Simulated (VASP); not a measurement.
Input of a VASP 6.6.1 run:

File INCAR:

```
ALGO = Normal ; EDIFF = 1E-7
ENCUT = 520 ; GGA = PS
ISIF = 2 ; ISMEAR = 0
LASPH = True ; LCHARG = False
LREAL = False ; LWAVE = False
NBANDS = 18 ; NELM = 80
PREC = Accurate ; SIGMA = 0.05
```

Contents of KPOINTS:

```
k-points
0
Gamma
  6 6 4
```

POSCAR

```
LiBr
1.0
    4.1398709784      0.0000000000      0.0000000000
   -2.0699354892      3.5852334357      0.0000000000
    0.0000000000      0.0000000000      6.6932914900
Li Br
2 2
Direct
    0.6666666667      0.3333333333      0.8768752400
    0.3333333333      0.6666666667      0.3768752400
    0.6666666667      0.3333333333      0.4981227600
    0.3333333333      0.6666666667      0.9981227600
```

Potentials or basis: VASP PAW PBE potentials, release 64 (Li_sv, Br).

The run is started by

```sh
$ cat potpaw_PBE.64/Li_sv/POTCAR potpaw_PBE.64/Br/POTCAR > POTCAR
$ mpirun -np 1 vasp_std > vasp.out
```

(1) Predict the band gap on the k mesh.

Results:

(1) 4.82 eV, direct.

The PBEsol single point behind this (4 atoms in its input) took 18 s of wall time on one MPI rank of Intel Xeon 6975P-C (Granite Rapids). The host was shared with other jobs, which can slow a run.
